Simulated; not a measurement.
**GdIn: atoms shaken at random, then relaxed with the cell**

Level of theory: DFT, PBEsol, PAW with the program's default frozen-core files, scalar-relativistic.

Command: `dft run input.yaml --threads 1 --pin off --max-ram 3072MiB --backend cpu --events-out ev --progress --plain --runs-dir out` The run took about 120 s on 1 thread of a shared machine.

```yaml
crystal:
  lattice:
    - [3.83, 0.0, 0.0]
    - [0.0, 3.83, 0.0]
    - [0.0, 0.0, 3.83]
  atoms:
    - { symbol: Gd, position: [-0.06109998, -0.02816509, -0.00043998], spin: 7.0 }
    - { symbol: In, position: [0.54068227, 0.48577653, 0.48914413] }
magnetization:
  spin_polarized: true
kpoints:
  mp_grid: { grid: [6, 6, 6] }
scf:
  occupations: { method: fermi_dirac, width: 0.05 }
hamiltonian:
  xc: pbesol
  pseudopotentials: { kind: paw }
output:
  forces: true
  stress: true
  efg: { contact_densities: true }
  write_density: true
  write_potential: true
  elf: true
  volumetric_format: npy
relax:
  f_tol: 0.01
  max_steps: 80
  cell: {}
```

Where the f shell is localised, expect the real compound to differ from this run without U.

No spin–orbit coupling, which matters for the heavy atoms here.

The run is spin-polarised from parallel moments and ends with 7.23 μB in the cell; other orders may lie lower.

The cell comes from COD entry 2310167, which wasn't checked; take it as a given geometry. The listed cell was then made from it by scaling, straining or moving an atom.

The cutoff is 420 eV; energies and pressures of the walk include the program's estimate of the Pulay term. The PAW files were made with PBE; their cores are remade for this functional.

Each frame lists the cell vectors (Å), then Cartesian positions (Å) and forces (eV/Å). Free energies count from the first step, -14754.2016 eV.

The walk took 12 evaluations in all; steps that aren't listed are left out.

Step 1: E = 0.0 meV, P = -1.66 GPa

```
cell 3.8300 0.0000 0.0000 0.0000 3.8300 0.0000 0.0000 0.0000 3.8300
Gd   -0.2340   -0.1079   -0.0017     1.009   0.171  -0.128
In    2.0708    1.8605    1.8734    -1.009  -0.171   0.128
```

Step 2: E = -239.0 meV, P = -0.88 GPa

```
cell 3.7486 0.0026 -0.0020 0.0026 3.7679 -0.0001 -0.0020 -0.0001 3.7679
Gd   -0.0441   -0.0808   -0.0206     0.035   0.005  -0.004
In    1.8421    1.8063    1.8610    -0.034  -0.005   0.004
```

Step 3: E = -241.0 meV, P = 0.48 GPa

```
cell 3.7189 -0.0010 0.0008 -0.0010 3.7394 0.0002 0.0008 0.0002 3.7394
Gd   -0.0325   -0.0789   -0.0214    -0.036  -0.002   0.002
In    1.8159    1.7897    1.8493     0.036   0.002  -0.002
```

Step 4: E = -241.7 meV, P = -0.01 GPa

```
cell 3.7260 0.0002 -0.0002 0.0002 3.7509 0.0000 -0.0002 0.0000 3.7509
Gd   -0.0383   -0.0795   -0.0212     0.001   0.000   0.000
In    1.8252    1.7961    1.8542    -0.001   0.000   0.000
```

Step 5: E = -241.7 meV, P = -0.01 GPa

```
cell 3.7223 0.0000 0.0000 0.0000 3.7526 0.0000 0.0000 0.0000 3.7526
Gd   -0.0382   -0.0796   -0.0212     0.001   0.000   0.000
In    1.8234    1.7968    1.8551    -0.001   0.000   0.000
```

Step 6: E = -242.2 meV, P = 0.02 GPa

```
cell 3.6994 -0.0010 0.0007 -0.0010 3.7632 0.0000 0.0007 0.0000 3.7631
Gd   -0.0378   -0.0799   -0.0211     0.000   0.001  -0.001
In    1.8118    1.8016    1.8605     0.000  -0.001   0.001
```

Step 7: E = -243.7 meV, P = 0.08 GPa

```
cell 3.6485 -0.0022 0.0016 -0.0022 3.7873 0.0001 0.0016 0.0001 3.7872
Gd   -0.0369   -0.0806   -0.0211    -0.002   0.002  -0.002
In    1.7864    1.8127    1.8727     0.002  -0.002   0.002
```

Step 8: E = -247.6 meV, P = 0.01 GPa

```
cell 3.5708 -0.0001 0.0001 -0.0001 3.8303 -0.0001 0.0001 -0.0001 3.8301
Gd   -0.0364   -0.0812   -0.0216     0.000   0.000   0.000
In    1.7489    1.8339    1.8934     0.000   0.000   0.000
```

Step 9: E = -250.0 meV, P = -0.07 GPa

```
cell 3.5206 0.0000 0.0000 0.0000 3.8593 0.0000 0.0000 0.0000 3.8592
Gd   -0.0360   -0.0818   -0.0218     0.000   0.000   0.000
In    1.7244    1.8478    1.9078     0.000   0.000   0.000
```

Step 10: E = -251.5 meV, P = -0.05 GPa

```
cell 3.4760 0.0000 0.0000 0.0000 3.8814 0.0000 0.0000 0.0000 3.8814
Gd   -0.0355   -0.0823   -0.0219     0.000   0.000   0.000
In    1.7025    1.8584    1.9188     0.000   0.000   0.000
```

(1) How does the relaxation end?

Results:

(1) It converges, with a = 3.891 Å, b = 3.891 Å, c = 3.454 Å, α = 90.00°, β = 90.00°, γ = 90.00° (conventional cell, space group P4/mmm). The last solve (on a basis chosen afresh for the final cell, so its energy is not quite comparable) gives E = -251.1 meV, P = 0.00 GPa:
```
cell 3.4538 0.0000 0.0000 0.0000 3.8907 0.0000 0.0000 0.0000 3.8907
Gd   -0.0353   -0.0825   -0.0220     0.000   0.000   0.000
In    1.6917    1.8629    1.9234     0.000   0.000   0.000
```
